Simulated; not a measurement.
# EuO: band structure with BLYP

Crystal: EuO.

```xyz
2
Lattice="0.0000 2.5720 2.5720 2.5720 0.0000 2.5720 2.5720 2.5720 0.0000" Properties=species:S:1:pos:R:3 pbc="T T T"
Eu    0.0000    0.0000    0.0000
O     2.5720    2.5720    2.5720
```

| Property | Result |
| --- | --- |
| Program | unnamed code |
| Task | band structure |
| Functional | BLYP |
| Potentials or basis | built-in PAW |
| Cutoff | 420 eV (not typed: the program's choice for these potentials) |
| k mesh | 9 × 9 × 9 |
| Occupations | fermi-dirac, width 0.05 eV |
| Spin | collinear spin, ferromagnetic start |
| Starting moments | [7.0, 0.0] μB |
| Path | [["G", "X", "W", "K", "G", "L", "U", "W", "L", "K"], ["U", "X"]] |
| Points for each segment of the path | 14 |

| Quantity | Value |
| --- | --- |
| Pressure | 0.0 GPa |
| Band gap on the k mesh | none (metal or under the smearing width) |
| Net moment | 6.95 μB per cell |
| Absolute moment | 7.08 μB per cell |
| Site moments | Eu +6.62; O -0.05 μB |

Levels at the corners of the path, in eV from the Fermi level:
Spin up:
| point | band 12 | band 13 | band 14 | band 15 | band 16 | band 17 | band 18 |
| --- | --- | --- | --- | --- | --- | --- | --- |
| Γ | -0.28 | -0.08 | 0.01 | 0.01 | 0.01 | 1.64 | 1.64 |
| X | -0.40 | -0.40 | -0.33 | -0.09 | -0.09 | 3.41 | 5.61 |
| W | -0.42 | -0.33 | -0.32 | -0.31 | 1.95 | 1.95 | 4.20 |
| K | -0.40 | -0.38 | -0.32 | -0.22 | 0.79 | 3.82 | 4.38 |
| Γ | -0.28 | -0.08 | 0.01 | 0.01 | 0.01 | 1.64 | 1.64 |
| L | -0.31 | -0.31 | -0.31 | -0.27 | 2.28 | 4.27 | 4.27 |
| U | -0.40 | -0.38 | -0.32 | -0.22 | 0.79 | 3.82 | 4.38 |
| W | -0.42 | -0.33 | -0.32 | -0.31 | 1.95 | 1.95 | 4.20 |
| L | -0.31 | -0.31 | -0.31 | -0.27 | 2.28 | 4.27 | 4.27 |
| K | -0.40 | -0.38 | -0.32 | -0.22 | 0.79 | 3.82 | 4.38 |
| U | -0.40 | -0.38 | -0.32 | -0.22 | 0.79 | 3.82 | 4.38 |
| X | -0.40 | -0.40 | -0.33 | -0.09 | -0.09 | 3.41 | 5.61 |
Spin down:
```csv
point,band 4,band 5,band 6,band 7,band 8,band 9,band 10,band 11,band 12,band 13
Γ,-17.78,-17.78,-3.91,-3.91,-3.91,0.60,2.53,2.53,2.53,3.44
X,-18.20,-18.20,-3.94,-3.85,-3.85,-0.38,3.92,3.99,4.11,4.11
W,-18.54,-17.14,-4.97,-4.04,-4.04,2.16,2.16,4.04,4.04,4.15
K,-18.08,-17.34,-4.68,-4.36,-4.03,1.05,3.50,3.90,4.04,4.14
Γ,-17.78,-17.78,-3.91,-3.91,-3.91,0.60,2.53,2.53,2.53,3.44
L,-17.87,-16.50,-5.89,-4.97,-4.97,2.90,3.47,3.87,3.87,4.26
U,-18.08,-17.34,-4.68,-4.36,-4.03,1.05,3.50,3.90,4.04,4.14
W,-18.54,-17.14,-4.97,-4.04,-4.04,2.16,2.16,4.04,4.04,4.15
L,-17.87,-16.50,-5.89,-4.97,-4.97,2.90,3.47,3.87,3.87,4.26
K,-18.08,-17.34,-4.68,-4.36,-4.03,1.05,3.50,3.90,4.04,4.14
U,-18.08,-17.34,-4.68,-4.36,-4.03,1.05,3.50,3.90,4.04,4.14
X,-18.20,-18.20,-3.94,-3.85,-3.85,-0.38,3.92,3.99,4.11,4.11
```

Run time: 4.5 s on 2 threads of Arm Neoverse V1, on a shared host, peak memory 0.36 GiB.

The gap isn't set beside the measured one, since this odd mesh misses points on the zone boundary.

Caveat: the pressure holds a Pulay correction of +0.5 GPa for the finite cutoff; spin-orbit coupling is left out, which moves the levels of the heavy elements; a cell with one magnetic atom can't hold antiferromagnetic order, which such compounds often take; without U or exact exchange the f levels are misplaced, which can close gaps and shift moments and volumes; the PAW data sets come from PBE, with cores solved anew for the run's functional, which leaves a small shift of forces and pressure. The state reached can hang on the start; a lower one may exist.
